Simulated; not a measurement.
## BiPt: convergence with scf exx energy threshold

Crystal: BiPt.

```xyz
4
Lattice="4.3150 0.0000 0.0000 -2.1575 3.7369 0.0000 0.0000 0.0000 5.4900" Properties=species:S:1:pos:R:3 pbc="T T T"
Bi    2.1575    1.2456    4.1175
Bi    0.0000    2.4913    1.3725
Pt    0.0000    0.0000    2.7450
Pt    0.0000    0.0000    0.0000
```

- Program: an electronic-structure code
- Task: convergence study
- Functional: PBE0
- Potentials or basis: built-in PAW
- Cutoff: 420 eV (not typed: the program's choice for these potentials)
- k mesh: 4 × 4 × 3
- Occupations: gaussian, width 0.1 eV
- Spin: no spin polarisation

These are the settings of the first run; the series varies scf exx energy threshold, with any setting tied to it.

Hardware: 2 threads of Arm Neoverse V2, with other jobs on the host.

```csv
scf exx energy threshold,"energy less the tightest run, at zero smearing (meV/atom)",SCF cycles,CPU time (s),peak memory (GiB)
0.01,0.00,25,42,1.1
0.001,0.00,25,41,1.1
0.0001,0.00,25,41,1.1
1e-05,0.00,24,41,1.1
1e-06,0.00,23,40,1.1
1e-07,0.00,28,45,1.1
```

Against the tightest run, the energy stays within 1 meV/atom from 0.01 on. The tightest run that finished is the yardstick and may itself not be fully converged.

Caveat, for the tightest run too: the k mesh is coarse (spacing up to 0.42 Å⁻¹), so the values aren't converged, least of all with exact exchange.
